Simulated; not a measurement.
## MnRh: equation of state with PBEsol

The system is MnRh.

```
Rh Mn
1.0
     2.77893    0.00000    0.00000
     0.00000    2.77893    0.00000
     0.00000    0.00000    3.56000
Rh Mn
1 1
Direct
  0.50000 0.50000 0.50000
  0.00000 0.00000 0.00000
```

```
Program             : unnamed code
Task                : equation of state
Functional          : PBEsol
Potentials or basis : all-electron LAPW, scalar-relativistic
Basis error allowed : 0.001 eV/atom
k mesh              : 10 × 10 × 8
Occupations         : fermi-dirac, width 0.05 eV
Spin                : collinear spin, ferromagnetic start
Starting moments    : [0.6, 4.0] μB
```

The equilibrium volume is 12.99 Å³/atom. The bulk modulus at fixed shape and positions is 182 GPa and the pressure derivative of the bulk modulus is 5.1 (rough: it moves with the points fitted).

Energy against volume, from the lowest point:
```tsv
volume (Å³/atom)	energy (meV/atom)
12.921	0.00
13.196	1.66
13.471	9.15
13.746	21.93
14.021	39.42
14.296	60.99
14.571	85.91
```

All runs of the series together: 4.6 min on 2 threads of Intel(R) Xeon(R) Platinum 8488C (Sapphire Rapids), on a shared host.

Caveat: the cell was scaled at fixed shape and fractional positions, which overstates the stiffness of a crystal with free parameters, most of all of layers and chains.
